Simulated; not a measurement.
Ga2AsP:

```
As Ga P
1.0
     1.96511    1.13456    6.41726
    -1.96511    1.13456    6.41726
     0.00000   -2.26911    6.41726
As Ga P
1 2 1
Direct
  0.87507 0.87507 0.87507
  0.49751 0.49751 0.49751
  0.00244 0.00244 0.00244
  0.37498 0.37498 0.37498
```

The cell comes from a database or a generator and needn't be the stable form of this composition.

Base run:

```yaml
Program: an electronic-structure code
Functional: PBEsol
Potentials_or_basis: all-electron LAPW, scalar-relativistic
Cutoff: 299 eV (chosen from the basis error)
Basis_error_allowed: 0.002 eV/atom
k_mesh: 8 × 8 × 8
Occupations: fermi-dirac, width 0.05 eV
Spin: no spin polarisation
```

Its results: band gap on the k mesh 0.93 eV, direct; pressure -0.4 GPa; largest force 0.023 eV/Å.

Q: After a change of settings the same cell gave: band gap on the k mesh 0.79 eV, direct; pressure -2.5 GPa; largest force 0.008 eV/Å. Which change was it?
A. functional from PBEsol to r2SCAN
B. functional from PBEsol to LDA
C. functional from PBEsol to PBE

A: B.

LDA binds more tightly than PBEsol, so the same cell stands under less pressure.

Wall times with 4 atoms in the input: LDA band structure, 58 s; PBEsol band structure, 62 s; r2SCAN band structure, 70 s; PBE band structure, 71 s. They ran on 2 threads of Intel Xeon Platinum 8259CL (Skylake/Cascade Lake). This isn't a like-for-like benchmark. The hosts were shared with other jobs. The program was a development build.
